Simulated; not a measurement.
Method: DFT PBE, scalar-relativistic, plane waves, PAW. All cells share a 420 eV cutoff and Γ-centred k meshes spaced at most 0.3 Å⁻¹ (0.19 for metals, 2π included).

These are static lattice energies at zero pressure. The comparison covers the computed candidates alone. For metals, differences of a few meV/atom aren't resolved. No run is spin-polarised.

21 distinct structures were compared, and only named types are asked about.

Question: Which is lower for Ba, the dhcp or the omega structure, and by how much?

Answer: The dhcp structure, by 35 meV/atom. It takes 64.1 Å³/atom against 64.0.

Question: Which is lower for Ba, the omega or the fcc structure, and by how much?

Answer: The fcc structure, by 36 meV/atom. It takes 63.9 Å³/atom against 64.0.

Question: Which is lower for Ba, the hcp or the beta-tungsten (A15) structure, and by how much?

Answer: The hcp structure, by 32 meV/atom. It takes 63.6 Å³/atom against 64.3.

Time and hardware: 46 of the runs behind this (PBE cell relaxation) took 1.4 s to 17 min of wall time each (median 52 s), on 1 to 4 threads of various Arm Neoverse and Intel Xeon processors (where recorded). Some hosts were shared, so the times are rough. The program was a development build.
